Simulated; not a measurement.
# GaN (F-43m), random displacements

Method: DFT r2SCAN, scalar-relativistic, plane waves, PAW. Settings: plane waves to 500 eV, k-mesh 6×6×6 (Γ-centred), Gaussian smearing 0.05 eV. No spin polarisation. Energies are free energies at this smearing, counted from the undisturbed cell; pressure is positive in compression.

The starting cell (as given, not relaxed at this level; this zinc-blende form isn't the usual structure):

```xyz
8
Lattice="4.5070 0.0000 0.0000 0.0000 -4.5070 0.0000 0.0000 0.0000 -4.5070" Properties=species:S:1:pos:R:3 pbc="T T T"
Ga    0.0000   -2.2535   -2.2535
Ga    2.2535    0.0000   -2.2535
Ga    2.2535   -2.2535    0.0000
Ga    0.0000    0.0000    0.0000
N     3.3803   -3.3803   -3.3803
N     1.1268   -1.1268   -3.3803
N     1.1268   -3.3803   -1.1268
N     3.3803   -1.1268   -1.1268
```

After a displacement of all atoms with no net shift and a strain of the cell, the run gives ΔE = 256.1 meV/atom; stress (xx, yy, zz, yz, xz, xy; compression positive) (13.25, 18.06, 22.70, 1.75, -21.35, -0.81) GPa; gap on the mesh 2.19 eV.

| atom | Fx (eV/Å) | Fy | Fz |
| --- | --- | --- | --- |
| Ga1 | -1.234 | -3.009 | 0.459 |
| Ga2 | -1.483 | -5.520 | 1.144 |
| Ga3 | 2.766 | -1.087 | -0.063 |
| Ga4 | 0.161 | 1.062 | 0.224 |
| N5 | 5.111 | 4.233 | -4.799 |
| N6 | -0.308 | 2.881 | -0.179 |
| N7 | -4.390 | 1.244 | 1.818 |
| N8 | -0.623 | 0.195 | 1.396 |

Q: Which displacements (Å, in the unstrained cell) and strain were applied?

A:
```csv
atom,ux,uy,uz
Ga1,0.06,0.08,0.00
Ga2,0.00,0.11,-0.03
Ga3,-0.07,0.03,-0.05
Ga4,-0.04,-0.06,0.00
N5,-0.10,-0.07,0.12
N6,0.02,-0.07,0.01
N7,0.12,-0.03,0.00
N8,0.01,0.02,-0.06
```
Strain (Voigt, engineering shear): (0.0191, -0.0255, -0.0417, -0.0052, 0.0478, 0.0220).

Cost: 1 run of about 0.87 core-minutes, on Intel Xeon Platinum 8488C (Sapphire Rapids) (shared hosts).